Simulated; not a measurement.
Structure: a 12-atom cell of RuSe2 (Pa-3) from a materials database, at its r2SCAN minimum. Around Ru lie 6 Se at 2.49 Å; around Se lie 1 Se at 2.48 Å and 3 Ru at 2.49 Å.

Space group Pa-3 (No. 205). a = 5.971 Å, b = 5.971 Å, c = 5.971 Å, α = 90.00°, β = 90.00°, γ = 90.00°
```
atom  site  symmetry       x       y       z
  Ru    4a      .-3.  0.0000  0.5000  0.5000
  Se    8c       .3.  0.3802  0.1198  0.8802
```

The questions ask for values computed with a plane-wave code on this geometry. The values are computed, non-magnetic, and not measurements.

Given (4×4×4 mesh): LDA gives an indirect gap of 0.30 eV, from Γ–X (0.83 of the way from Γ) to Γ; the least direct gap is 0.65 eV at Γ.

Task: Estimate the gap with PBE on 4×4×4.

Result: The PBE gap is indirect, 0.35 eV (Γ–X (0.80 of the way from Γ) to Γ), below the direct gap of 0.70 eV at Γ. The gap differs by +0.05 eV from LDA's.

Task: What does PBE+SOC give for the gap (4×4×4 mesh)?

Result: PBE+SOC gives an indirect gap of 0.34 eV, from Γ–X (0.83 of the way from Γ) to Γ; the least direct gap is 0.62 eV at Γ. Spin-orbit coupling itself accounts for -0.01 eV. The gap differs by +0.04 eV from LDA's.

Task: What does r2SCAN give for the gap (4×4×4 mesh)?

Result: The r2SCAN gap is indirect, 0.50 eV (Γ–X (0.83 of the way from Γ) to Γ), below the direct gap of 0.81 eV at Γ. The gap differs by +0.20 eV from LDA's.

Only the levels marked +SOC include spin-orbit coupling.

Where an edge lies off the special points, it is a point of the mesh or the k point where a search put PBE's edge or least direct gap, reused for the other functionals, whose own edges may lie a little apart; PBE's own value is read along its path and can be a few hundredths of an eV high.

Run times: 6 timed runs behind this (inputs of 12 atoms) took 9.8 s to 2.4 min of wall time each (median 30 s), on 4 threads of Arm Neoverse N1. Among them: LDA single point, 9.8 s; r2SCAN single point, 23 s; PBE band structure, 28 s; PBE relaxation, 32 s; r2SCAN relaxation, 62 s. Launch command: `dft run input.yaml --threads 4 --pin off --max-ram 7372MiB --backend cpu --events-out ev --progress --plain --runs-dir out`. The times give a sense of scale, and aren't a controlled comparison. The hosts were shared with other jobs. The program was a development build.
